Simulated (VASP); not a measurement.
# HfO2 (Fm-3m) in VASP: further runs

The runs below take HfO2 through single point, with PBE.

Program: VASP 6.6.1. These are calculated values, not measurements. Logs are shortened: lines on timing, memory, paths and dates and some standing lists are left out, and cuts for length are marked.

## 1. Starting point

It takes space group Fm-3m (No. 225, cubic). Conventional cell: a = 5.115 Å, b = 5.115 Å, c = 5.115 Å, α = 90.00°, β = 90.00°, γ = 90.00°. Hf (site symmetry m-3m) has 8 O at 2.21 Å as nearest neighbours. O (site symmetry -43m) is surrounded by 4 Hf at 2.21 Å.

Measurements of this composition are mostly on another form, of space group No. 14.

## 2. Single point, PBE

Input file INCAR:

```
ADDGRID  = False        
ALGO     = Normal         # electronic algorithm
EDIFF    = 1E-5           # SCF threshold, eV
ENCUT    = 400            # plane-wave cutoff, eV
GGA      = PE             # functional
ISIF     = 2              # what is computed and relaxed
ISMEAR   = 0              # smearing method
LASPH    = True           # aspherical terms in the spheres
LCHARG   = False          # write CHGCAR
LREAL    = False          # projectors in reciprocal space
LWAVE    = False          # write WAVECAR
NELM     = 100            # most SCF steps
PREC     = Accurate       # precision mode
SIGMA    = 0.05           # smearing width, eV
```

Input file KPOINTS:

```
k-points
0
Gamma
  5 5 5
```

Input file POSCAR:

```
HfO2
1.0
    0.0000000000      2.5575000000      2.5575000000
    2.5575000000      0.0000000000      2.5575000000
    2.5575000000      2.5575000000      0.0000000000
Hf O
1 2
Direct
    0.0000000000      0.0000000000      0.0000000000
    0.7500000000      0.7500000000      0.7500000000
    0.2500000000      0.2500000000      0.2500000000
```

Potentials or basis: VASP PAW PBE potentials, release 64 (Hf_pv, O).

Started as:

```bash
cat potpaw_PBE.64/Hf_pv/POTCAR potpaw_PBE.64/O/POTCAR > POTCAR
mpirun -np 1 vasp_std > vasp.out
```

OUTCAR:

```text
EDIFF = 1E-5
   ENCUT = 400
   GGA = PE
   ISIF = 2
   ISMEAR = 0
   LASPH = True
   LREAL = False
   NELM = 100
   PREC = Accurate

 Found     10 irreducible k-points:

 Following reciprocal coordinates:
            Coordinates               Weight
  0.000000  0.000000  0.000000      1.000000
  0.200000  0.000000  0.000000      8.000000
  0.400000  0.000000  0.000000      8.000000
  0.200000  0.200000  0.000000      6.000000
  0.400000  0.200000  0.000000     24.000000
 -0.400000  0.200000  0.000000     24.000000
   k-points           NKPTS =     10   k-points in BZ     NKDIM =     10   number of bands    NBANDS=     15
   number of dos      NEDOS =    301   number of ions     NIONS =      3
   total plane-waves  NPLWV =  13824
   dimension x,y,z NGX =    24 NGY =   24 NGZ =   24
   dimension x,y,z NGXF=    48 NGYF=   48 NGZF=   48
   ions per type =               1   2
   NGX,Y,Z   is equivalent  to a cutoff of  11.03, 11.03, 11.03 a.u.
   NGXF,Y,Z  is equivalent  to a cutoff of  22.06, 22.06, 22.06 a.u.
 SYSTEM =  unknown system
   PREC   = accura    normal or accurate (medium, high low for compatibility)
   ISTART =      0    job   : 0-new  1-cont  2-samecut
   ICHARG =      2    charge: 1-file 2-atom 10-const
   ISPIN  =      1    spin polarized calculation?
   LNONCOLLINEAR =      F non collinear calculations
   LSORBIT =      F    spin-orbit coupling
   LASPH  =      T    aspherical Exc in radial PAW
   ENCUT  =  400.0 eV  29.40 Ry    5.42 a.u.   5.90  5.90  5.90*2*pi/ulx,y,z
   NELM   =    100;   NELMIN=  2; NELMDL= -5     # of ELM steps
   EDIFF  = 0.1E-04   stopping-criterion for ELM
   LREAL  =      F    real-space projection
   EDIFFG = 0.1E-03   stopping-criterion for IOM
   NSW    =      0    number of steps for IOM
   IBRION =     -1    ionic relax: 0-MD 1-quasi-New 2-CG
   NFREE  =      0    steps in history (QN), initial steepest desc. (CG)
   ISIF   =      2    stress and relaxation
   ISYM   =      2    0-nonsym 1-usesym 2-fastsym
   POTIM  = 0.5000    time-step for ionic-motion
   TEBEG  =    0.0;   TEEND  =   0.0 temperature during run
   PSTRESS=    0.0 pullay stress
   NELECT =      22.0000    total number of electrons
   NUPDOWN=      -1.0000    fix difference up-down
   EMIN   =  10.00;   EMAX   =-10.00  energy-range for DOS
   EFERMI =   0.00;   METHOD = LEGACY
   ISMEAR =     0;   SIGMA  =   0.05  broadening in eV -4-tet -1-fermi 0-gaus
   EFERMI_NEDOS =   21; number of points for ismear=-14 and -15
   IALGO  =     38    algorithm
   IMIX   =      4    mixing-type and parameters
     AMIX     =   0.40;   BMIX     =  1.00
     AMIX_MAG =   1.60;   BMIX_MAG =  1.00
  volume/ion in A,a.u.               =      11.15        75.26
  Fermi-wavevector in a.u.,A,eV,Ry     =   1.423607  2.690227 27.574337  2.026657
  Thomas-Fermi vector in A             =   2.544186
   LORBIT       =      0    0 simple, 1 ext, 2 COOP (PROOUT), +10 PAW based schemes
   GGA     = PE    functional components
   LHFCALC =     F    Hartree Fock is set to
   AEXX    =    0.0000 exact exchange contribution
   IVDW    =     0    specifies the selected vdW correction
   LEPSILON=     F    determine dielectric tensor
   LRPA    =     F    only Hartree local field effects (RPA)
 non-spin polarized calculation
 Gauss-broadening in eV      SIGMA  =   0.05
  energy-cutoff  :      400.00
  volume of cell :       33.46
 maximum number of plane-waves:       620
   NGX = 11   NGY = 11   NGZ = 11

 number of electron      21.9999984 magnetization

 Free energy of the ion-electron system (eV)
  ---------------------------------------------------
  ext. energy  EPLUGINS =         0.00000000
  ---------------------------------------------------
  free energy    TOTEN  =       -30.27378136 eV

  energy without entropy =      -30.27378136  energy(sigma->0) =      -30.27378136

 E-fermi :   4.0897     XC(G=0): -11.6962

 val. band max:        3.8554906435   @ k =  -0.4000   0.4000   0.0000
 cond. band min:       7.8698100836   @ k =   0.0000   0.0000   0.0000
 fundamental gap:      4.0143194401
 Fermi energy:         4.0896989927

 k-point     1 :       0.0000    0.0000    0.0000
  band No.  band energies     occupation
      1     -25.7591      2.00000
      2     -25.7591      2.00000
      3     -25.7591      2.00000
      4     -14.5186      2.00000
      5     -11.6229      2.00000
      6      -1.1373      2.00000
      7      -1.1373      2.00000
      8      -1.1373      2.00000
      9       3.4517      2.00000
     10       3.4518      2.00000
     11       3.4518      2.00000
     12       7.8698      0.00000
     13       7.8698      0.00000
     14       9.6742      0.00000
     15      14.1483      0.00000

 k-point     2 :       0.2000    0.0000    0.0000
  band No.  band energies     occupation
      1     -25.8965      2.00000
      2     -25.7745      2.00000
      3     -25.7745      2.00000
      4     -14.0598      2.00000
      5     -11.9735      2.00000
      6      -0.7881      2.00000
      7      -0.7881      2.00000
      8      -0.2143      2.00000
      9       2.4661      2.00000
     10       2.8752      2.00000
     11       2.8752      2.00000
     12       8.4149      0.00000
     13       8.4149      0.00000
     14      10.8485      0.00000
     15      12.9894      0.00000

 k-point     3 :       0.4000    0.0000    0.0000
  band No.  band energies     occupation
      1     -26.1056      2.00000
      2     -25.7991      2.00000
      3     -25.7991      2.00000
      4     -13.3991      2.00000
      5     -12.3264      2.00000
      6      -0.2167      2.00000
      7      -0.2167      2.00000
      8       1.1585      2.00000
      9       1.2409      2.00000
     10       2.3006      2.00000
     11       2.3006      2.00000
     12       8.6138      0.00000
     13       8.6138      0.00000
     14      10.6971      0.00000
     15      13.1809      0.00000

 k-point     4 :       0.2000    0.2000    0.0000
  band No.  band energies     occupation
      1     -25.9067      2.00000
      2     -25.7970      2.00000
      3     -25.7970      2.00000
      4     -13.8844      2.00000
      5     -12.0988      2.00000
      6      -0.7259      2.00000
      7      -0.7259      2.00000
      8       0.3447      2.00000
      9       0.9168      2.00000
     10       3.4534      2.00000
     11       3.4534      2.00000
     12       8.3317      0.00000
     13       8.4554      0.00000
     14      11.4276      0.00000
     15      12.9584      0.00000

 k-point     5 :       0.4000    0.2000    0.0000
  band No.  band energies     occupation
      1     -26.0539      2.00000
      2     -25.8496      2.00000
      3     -25.8239      2.00000
      4     -13.2137      2.00000
      5     -12.4710      2.00000
      6      -0.5769      2.00000
      7      -0.1669      2.00000
      8       0.0563      2.00000
      9       1.9293      2.00000
     10       2.8198      2.00000
     11       2.8715      2.00000
     12       8.5795      0.00000
     13       8.7591      0.00000
     14      11.1396      0.00000
     15      12.3388      0.00000

 k-point     6 :      -0.4000    0.2000    0.0000
  band No.  band energies     occupation
      1     -26.0890      2.00000
      2     -25.9057      2.00000
      3     -25.8181      2.00000
      4     -13.0515      2.00000
      5     -12.4779      2.00000
      6      -0.7465      2.00000
      7       0.1759      2.00000
      8       0.3823      2.00000
      9       1.7623      2.00000
     10       2.4371      2.00000
     11       2.9580      2.00000
     12       8.4370      0.00000
     13       9.0262      0.00000
     14      10.8290      0.00000
     15      11.9666      0.00000

 [... further k-points ...]

------------------------ aborting loop because EDIFF is reached ----------------------------------------

  FORCE on cell =-STRESS in cart. coord.  units (eV):
  Direction    XX          YY          ZZ          XY          YZ          ZX
  --------------------------------------------------------------------------------------
  -------------------------------------------------------------------------------------
  Total       -2.4664581     -2.4664581     -2.4664581      0.0000000      0.0000000      0.0000000
  in kB     -118.1156370   -118.1156370   -118.1156370      0.0000000      0.0000000      0.0000000
  external PRESSURE =    -118.1156370 kB  Pullay stress =       0.0000000 kB

 VOLUME and BASIS-vectors are now :
 -----------------------------------------------------------------------------
  energy-cutoff  :      400.00
  volume of cell :       33.46
      direct lattice vectors                 reciprocal lattice vectors
     0.000000000  2.557500000  2.557500000    -0.195503421  0.195503421  0.195503421
     2.557500000  0.000000000  2.557500000     0.195503421 -0.195503421  0.195503421
     2.557500000  2.557500000  0.000000000     0.195503421  0.195503421 -0.195503421

 POSITION                                       TOTAL-FORCE (eV/Angst)
 -----------------------------------------------------------------------------------
      0.00000      0.00000      0.00000         0.000000      0.000000     -0.000000
      3.83625      3.83625      3.83625        -0.000000     -0.000000     -0.000000
      1.27875      1.27875      1.27875         0.000000      0.000000      0.000000
 -----------------------------------------------------------------------------------
    total drift:                               -0.000000      0.000000      0.000000

  FREE ENERGIE OF THE ION-ELECTRON SYSTEM (eV)
  ---------------------------------------------------
  free  energy   TOTEN  =       -30.2737813648 eV

  energy  without entropy=      -30.2737813648  energy(sigma->0) =      -30.27378136
```

It took 12 s on 1 thread of AMD EPYC 7R43 (Zen 3), shared host; peak memory 0.1 GiB.

The run converged, but some of its settings lie outside the range that counts as converged, so its numbers aren't taken as properties of the crystal.

Results:

```
Free energy            : -30.2738 eV
Band gap on the k mesh : 4.01 eV, indirect (least direct gap 4.34 eV)
```

Caveat: the k mesh is coarse (spacing up to 0.43 Å⁻¹), so the values aren't converged; the cutoff is under 1.25 times the usual one of these potentials, so pressure, stress and relaxed cells hold a basis-set (Pulay) error; spin-orbit coupling is left out, which moves the levels of the heavy elements; an odd mesh through Γ misses points on the zone boundary, where band edges often lie.

## 3. Single point, PBE

INCAR is that of step 2.

KPOINTS is that of step 2.

Input file POSCAR:

```
HfO2
1.0
    0.0000000000      2.5575000000      2.5575000000
    2.5575000000      0.0000000000      2.5575000000
    2.5575000000      2.5575000000      0.0000000000
Hf O
1 2
Direct
    0.0043290000      0.0365390000     -0.0536760000
    0.7378460000      0.7681010000      0.7539370000
    0.2618940000      0.2143190000      0.2323620000
```

Potentials or basis: VASP PAW PBE potentials, release 64 (Hf_pv, O).

Started as:

```bash
cat potpaw_PBE.64/Hf_pv/POTCAR potpaw_PBE.64/O/POTCAR > POTCAR
mpirun -np 1 vasp_std > vasp.out
```

It took 31 s on 1 thread of AMD EPYC 7R43 (Zen 3), shared host; peak memory 0.11 GiB.

The run converged, but some of its settings lie outside the range that counts as converged, so its numbers aren't taken as properties of the crystal.

Results:

```yaml
Free_energy: -30.0662 eV
Largest_force: 1.713 eV/Å
Band_gap_on_the_k_mesh: 3.88 eV, indirect (least direct gap 3.94 eV)
```

Caveat: the k mesh is coarse (spacing up to 0.43 Å⁻¹), so the values aren't converged; the cutoff is under 1.25 times the usual one of these potentials, so pressure, stress and relaxed cells hold a basis-set (Pulay) error; spin-orbit coupling is left out, which moves the levels of the heavy elements; an odd mesh through Γ misses points on the zone boundary, where band edges often lie.

## 4. Single point, PBE

Changes to INCAR since step 3:

```diff
@@ -2,3 +2,3 @@
 ALGO     = Normal         # electronic algorithm
-EDIFF    = 1E-5           # SCF threshold, eV
+EDIFF    = 1E-6           # SCF threshold, eV
 ENCUT    = 400            # plane-wave cutoff, eV
```

KPOINTS is that of step 3.

Input file POSCAR:

```
HfO2
1.0
    0.0000000000      2.5575000000      2.5575000000
    2.5575000000      0.0000000000      2.5575000000
    2.5575000000      2.5575000000      0.0000000000
Hf O
1 2
Direct
    0.0000000000      0.0000000000      0.0000000000
    0.7500000000      0.7500000000      0.7500000000
    0.2500000000      0.2500000000      0.2500000000
```

Potentials or basis: VASP PAW PBE potentials, release 64 (Hf_pv, O).

Started as:

```bash
cat potpaw_PBE.64/Hf_pv/POTCAR potpaw_PBE.64/O/POTCAR > POTCAR
mpirun -np 1 vasp_std > vasp.out
```

OUTCAR:

```text
EDIFF = 1E-6
   ENCUT = 400
   GGA = PE
   ISIF = 2
   ISMEAR = 0
   LASPH = True
   LREAL = False
   NELM = 100
   PREC = Accurate

 Found     10 irreducible k-points:

 Following reciprocal coordinates:
            Coordinates               Weight
  0.000000  0.000000  0.000000      1.000000
  0.200000  0.000000  0.000000      8.000000
  0.400000  0.000000  0.000000      8.000000
  0.200000  0.200000  0.000000      6.000000
  0.400000  0.200000  0.000000     24.000000
 -0.400000  0.200000  0.000000     24.000000
   k-points           NKPTS =     10   k-points in BZ     NKDIM =     10   number of bands    NBANDS=     15
   number of dos      NEDOS =    301   number of ions     NIONS =      3
   total plane-waves  NPLWV =  13824
   dimension x,y,z NGX =    24 NGY =   24 NGZ =   24
   dimension x,y,z NGXF=    48 NGYF=   48 NGZF=   48
   ions per type =               1   2
   NGX,Y,Z   is equivalent  to a cutoff of  11.03, 11.03, 11.03 a.u.
   NGXF,Y,Z  is equivalent  to a cutoff of  22.06, 22.06, 22.06 a.u.
 SYSTEM =  unknown system
   PREC   = accura    normal or accurate (medium, high low for compatibility)
   ISTART =      0    job   : 0-new  1-cont  2-samecut
   ICHARG =      2    charge: 1-file 2-atom 10-const
   ISPIN  =      1    spin polarized calculation?
[... 72 lines left out ...]
     10       3.4518      2.00000
     11       3.4518      2.00000
     12       7.8698      0.00000
     13       7.8698      0.00000
     14       9.6742      0.00000
[... 77 lines left out ...]
      2     -25.9057      2.00000
      3     -25.8181      2.00000
      4     -13.0515      2.00000
      5     -12.4779      2.00000
      6      -0.7465      2.00000
      7       0.1759      2.00000
      8       0.3823      2.00000
      9       1.7623      2.00000
     10       2.4371      2.00000
     11       2.9580      2.00000
     12       8.4370      0.00000
     13       9.0262      0.00000
     14      10.8290      0.00000
     15      11.9666      0.00000

 [... further k-points ...]

------------------------ aborting loop because EDIFF is reached ----------------------------------------

  FORCE on cell =-STRESS in cart. coord.  units (eV):
  Direction    XX          YY          ZZ          XY          YZ          ZX
  --------------------------------------------------------------------------------------
  -------------------------------------------------------------------------------------
  Total       -2.4667997     -2.4667997     -2.4667997      0.0000000      0.0000000     -0.0000000
  in kB     -118.1319963   -118.1319963   -118.1319963      0.0000000      0.0000000     -0.0000000
  external PRESSURE =    -118.1319963 kB  Pullay stress =       0.0000000 kB

 VOLUME and BASIS-vectors are now :
 -----------------------------------------------------------------------------
  energy-cutoff  :      400.00
  volume of cell :       33.46
      direct lattice vectors                 reciprocal lattice vectors
     0.000000000  2.557500000  2.557500000    -0.195503421  0.195503421  0.195503421
     2.557500000  0.000000000  2.557500000     0.195503421 -0.195503421  0.195503421
     2.557500000  2.557500000  0.000000000     0.195503421  0.195503421 -0.195503421

 POSITION                                       TOTAL-FORCE (eV/Angst)
 -----------------------------------------------------------------------------------
      0.00000      0.00000      0.00000         0.000000     -0.000000     -0.000000
      3.83625      3.83625      3.83625        -0.000000     -0.000000     -0.000000
      1.27875      1.27875      1.27875         0.000000      0.000000      0.000000
 -----------------------------------------------------------------------------------
    total drift:                               -0.000000      0.000000      0.000000

  FREE ENERGIE OF THE ION-ELECTRON SYSTEM (eV)
  ---------------------------------------------------
  free  energy   TOTEN  =       -30.2737813722 eV

  energy  without entropy=      -30.2737813722  energy(sigma->0) =      -30.27378137
```

stdout:

```text
POSCAR found type information on POSCAR HfO
 POSCAR found :  2 types and       3 ions
 scaLAPACK will be used
 LDA part: xc-table for (Slater+PW92), standard interpolation
 POSCAR, INCAR and KPOINTS ok, starting setup
 FFT: planning ... GRIDC
 FFT: planning ... GRID_SOFT
 FFT: planning ... GRID
 WAVECAR not read
 entering main loop
```

Run time: 9.2 s. Hardware: 1 thread of AMD EPYC 7R43 (Zen 3), shared host; peak memory 0.1 GiB.

These settings aren't checked as converged: the numbers below hold their error.

What came out:

* Free energy: -30.2738 eV
* Band gap on the k mesh: 4.01 eV, indirect (least direct gap 4.34 eV)

Caveat: the k mesh is coarse (spacing up to 0.43 Å⁻¹), so the values aren't converged; the cutoff is under 1.25 times the usual one of these potentials, so pressure, stress and relaxed cells hold a basis-set (Pulay) error; spin-orbit coupling is left out, which moves the levels of the heavy elements; an odd mesh through Γ misses points on the zone boundary, where band edges often lie.

## 5. For comparison

An earlier run on the cell as given: functional PBE; potentials or basis VASP PAW PBE potentials, release 64 (Hf_pv, O); cutoff 520 eV; k mesh 9 × 9 × 9; occupations fermi-dirac, width 0.05 eV; no spin polarisation.

* Pressure: -6.0 GPa
* Band gap on the k mesh: 3.84 eV, indirect (least direct gap 3.95 eV)
